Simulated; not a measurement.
This script for a projected density of states of CuI, space group P6_3mc with the Python package of the program (0.2.0) holds a mistake.

`cui_pdos.py`
```python
'''Which atoms and shells make the states of CuI.'''

import dft as az
import matplotlib.pyplot as plt
import numpy as np
from pymatgen.core import Lattice, Structure
from pymatgen.io.ase import AseAtomsAdaptor


def main() -> None:
    pmg_structure = Structure(
        Lattice([[4.31, 0.0, 0.0], [-2.155, 3.73257, 0.0], [0.0, 0.0, 7.09]]),
        ['Cu', 'Cu', 'I', 'I'],
        [
            [1 / 3, 2 / 3, 0.0],
            [2 / 3, 1 / 3, 0.5],
            [1 / 3, 2 / 3, 0.385],
            [2 / 3, 1 / 3, 0.885],
        ],
    )
    structure = az.Crystal.from_ase(AseAtomsAdaptor.get_atoms(pmg_structure))

    setup = (
        structure.calculation()
        .functional('pbesol')
        .basis(470)
        .kpoints(6, 6, 4, center='gamma')
        .occupations('fermi_dirac', width=1.0)
        .scf(max_iterations=70)
        .density_of_states(projected=True, method='smearing', broadening_width=0.15, energy_step=0.1)
    )
    res = setup.run()
    r = res.report

    dos = res.density_of_states()
    energy = np.asarray(dos.energies_ev) - dos.fermi_ev
    curves = {}
    for site in res.projected_density_of_states().sites:
        for shell in site.shells:
            weight = sum(np.sum(curve.g_bin_mean_per_ev, axis=0) for curve in shell.curves)
            name = f'{site.species} {shell.label}'
            curves[name] = curves.get(name, 0) + weight

    window = (energy > -8) & (energy < 4)
    fig, ax = plt.subplots(figsize=(5.5, 3.5))
    for name, g in curves.items():
        if g[window].max() > 0.05:
            ax.plot(energy[window], g[window], label=name, lw=1)
            print(f'{name:8s} peak {g[window].max():7.3f} states/eV at {energy[window][g[window].argmax()]:6.2f} eV')
    ax.set(xlabel='E - E_F (eV)', ylabel='states/eV')
    ax.legend(fontsize=7)
    fig.tight_layout()
    fig.savefig('pdos.png', dpi=100)


if __name__ == '__main__':
    main()
```

```console
$ python cui_pdos.py
Cu 4S    peak   2.197 states/eV at   1.63 eV
Cu 3D    peak  29.356 states/eV at  -3.77 eV
I 5S     peak   0.199 states/eV at   1.63 eV
I 5P     peak   8.346 states/eV at  -5.07 eV
```

No error stopped it. What is wrong with the input all the same?

The fault: the smearing width is far too large. Mended:

```diff
--- before
+++ after
@@ -27,4 +27,5 @@
         .kpoints(6, 6, 4, center='gamma')
-        .occupations('fermi_dirac', width=1.0)
+        .occupations('fixed')
         .scf(max_iterations=70)
+        .scf(extra_bands=14)
         .density_of_states(projected=True, method='smearing', broadening_width=0.15, energy_step=0.1)
```

The mended script runs so:

```console
$ python cui_pdos.py
Cu 4S    peak   2.123 states/eV at   2.92 eV
Cu 3D    peak  28.997 states/eV at  -1.78 eV
I 5S     peak   0.191 states/eV at   2.82 eV
I 5P     peak   8.853 states/eV at  -3.68 eV
```

Caveats:
- Semilocal gaps usually lie well under measured ones.
- Peaks are the largest values inside the energy window taken; deeper bands lie outside it.
- The crystal has a gap of about 0.99 eV on the mesh; density of states inside it is the tail of the broadening.
- Without a Hubbard U or exact exchange, semilocal functionals often make such 3d compounds metallic or too weakly gapped.
- The starting cell is as deposited in a crystallographic database; the results hold for this polymorph, which needn't be the stable one.
- Curves are summed over the cell's atoms. Only shells that the potentials hold have channels, so projections don't add up to the total, least of all where a shell is missing (p of most metals); heights and places of peaks move with the mesh.
- The density of states is complete only as far up as bands were computed.
- Run time: 21 s on 1 thread of Arm Neoverse V1, with other jobs on the host, peak memory 0.53 GiB.
